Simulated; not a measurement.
C: frozen-core PAW against all-electron methods

```xyz
4
Lattice="2.4700 0.0000 0.0000 -1.2350 2.1391 0.0000 0.0000 0.0000 6.7900" Properties=species:S:1:pos:R:3 pbc="T T T"
C     0.0000    0.0000    0.0000
C     0.0000    0.0000    3.3950
C     0.0000    1.4261    0.0340
C     1.2350    0.7130    3.4289
```

Atom numbers follow the list: C1, C2, C3, C4.

The cell comes from COD entry 1200017, which wasn't checked; take it as a given geometry. It differs from other determinations.

Levels of theory: DFT, PBE, PAW with the program's default frozen-core files, scalar-relativistic; DFT, PBE, all-electron PAW with datasets made for the crystal, scalar-relativistic; DFT, PBE, all-electron LAPW, scalar-relativistic.

For PAW: a Γ-centred 19×19×6 k mesh, Fermi–Dirac smearing of 0.08 eV, cutoff 420 eV, no spin polarisation. The crystal-made all-electron datasets (AE datasets) take a cutoff of 600 eV at this cell. LAPW targets a basis error of 0.5 meV/atom. The runs share mesh, smearing and spin set-up. Plane-wave (PAW) pressures include the program's estimate of the Pulay term.

Stress and pressure are positive in compression.

Levels count from the Fermi level.

| quantity | PAW | AE datasets | LAPW |
| --- | --- | --- | --- |
| pressure (GPa) | ? | -0.48 | -0.48 |
| stress xx (GPa) | ? | -2.19 | -2.19 |
| stress zz (GPa) | 2.95 | 2.96 | 2.95 |
| force on C1, z (eV/Å) | 0.570 | 0.571 | 0.571 |
| force on C3, z (eV/Å) | -0.570 | -0.571 | -0.571 |
| highest filled level at A (eV) | -3.040 | -3.047 | -3.047 |
| lowest empty level at A (eV) | 6.698 | 6.697 | 6.697 |
| highest filled level at K (eV) | -0.055 | -0.054 | -0.054 |
| lowest empty level at K (eV) | 0.628 | 0.629 | 0.629 |
| highest filled level at Γ (eV) | -3.031 | -3.039 | -3.039 |
| lowest empty level at Γ (eV) | 4.155 | 4.152 | 4.152 |

(1) Give the missing entry: row "stress xx (GPa)", column "PAW".

(2) What belongs in the row "pressure (GPa)", column "PAW"?

Results:

(1) -2.09.

(2) -0.41.

Cost: 3 timed runs behind this (inputs of 4 atoms) took 50 s to 2.5 min of wall time each, on one thread of Arm Neoverse V2. Launch command: `dft run input.yaml --threads 1 --pin off --max-ram 4096MiB --backend cpu --events-out ev --progress --plain --runs-dir out`. The hosts were shared, so the times are rough. The program was a development build.
